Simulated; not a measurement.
**How Pd converges under different mixers and occupations**

The cell (1 atom) is Pd as a measured crystal structure (space group Fm-3m). Source: COD entry 9009820; it may be a high-temperature, high-pressure or metastable form.

```
CELL_PARAMETERS angstrom
0.00000 1.94650 1.94650
1.94650 0.00000 1.94650
1.94650 1.94650 0.00000
ATOMIC_POSITIONS crystal
Pd 0.00000 0.00000 0.00000
```

Atoms are numbered from 1 in the order listed.

Theory: DFT, r2SCAN, PAW, plane waves, scalar-relativistic.

```yaml
Plane-wave_cutoff: 500 eV
k-point_mesh: 12×12×12 (Γ-centred)
Occupations: Gaussian smearing, 0.05 eV
Spin: off
```

The starting density is a sum of atomic densities corrected by a trained network, so it is already close to self-consistency.

The run was started with:
```sh
dft run input.yaml --threads 2 --pin off --max-ram 5120MiB --backend cpu --events-out ev --progress --plain --runs-dir out
```

Machine: 2 threads of Arm Neoverse V2, with other jobs on the host.

One run per row. The search for lower states is off throughout, and rows that name a mixer don't switch to direct minimisation unless they say so. “A, then B” is a new run with the settings A changed by B. Counts include iterations that the program adds to test a close or to solve more bands, and some failed runs stop two short of their limit.

```tsv
settings	iteration limit	outcome	wall time (s)	result against the default run
default SCF settings	default	converged in 8 iterations	1.6	reference
MSR1 mixing, preconditioner Kerker	60	converged in 8 iterations	1.3	the same free energy
Broyden, β 0.3, preconditioner Kerker	60	converged in 10 iterations	1.4	the same free energy
fixed occupations	60	converged in 7 iterations	1.6	free energy shifted by +323 meV/atom, zero-width estimate shifted by +321 meV/atom, but the bands overlap, so whole fillings don't suit this cell, pressure 8.5 GPa against 1.9
direct minimisation	150	converged in 5 iterations	2.5	the same free energy
1 band beyond the filled ones	60	converged in 8 iterations	1.4	the same free energy
linear mixing, β 0.05, no preconditioner	60	not converged after 60 iterations	4.4	slow
linear mixing, β 0.05, no preconditioner, then mixing history raised to 8	60	converged in 10 iterations	1.4	the same free energy
linear mixing, β 0.05, no preconditioner, then Kerker preconditioner added	60	not converged after 60 iterations	4.4	slow
linear mixing, β 0.05, no preconditioner, then iteration limit raised to 200	200	converged in 110 iterations	7.4	the same free energy
linear mixing, β 0.05, no preconditioner, then β raised to 0.5	60	converged in 10 iterations	1.5	the same free energy
linear mixing, β 1.0, Kerker	60	converged in 14 iterations	1.8	the same free energy
linear mixing, β 0.9, no preconditioner	60	not converged after 60 iterations	11	cycles
linear mixing, β 0.9, no preconditioner, then a switch to direct minimisation allowed after 20 iterations, with a limit of 60	60	converged in 27 iterations	10	the same free energy
linear mixing, β 0.9, no preconditioner, then mixing history raised to 8	60	converged in 6 iterations	1.3	the same free energy
linear mixing, β 0.9, no preconditioner, then β lowered to 0.225	60	converged in 23 iterations	2.3	the same free energy
linear mixing, β 0.9, no preconditioner, then Kerker preconditioner added	60	converged in 10 iterations	1.5	the same free energy
2 bands beyond the filled ones	60	converged in 8 iterations	1.2	the same free energy
```

With the default settings (MSR1 mixing, preconditioner none) the run converges, with no gap on the k-mesh. At the default threshold and band count the same state takes 5 iterations at best (“direct minimisation”) and 110 at worst (“linear mixing, β 0.05, no preconditioner, then iteration limit raised to 200”). 3 of 18 runs gave no result.
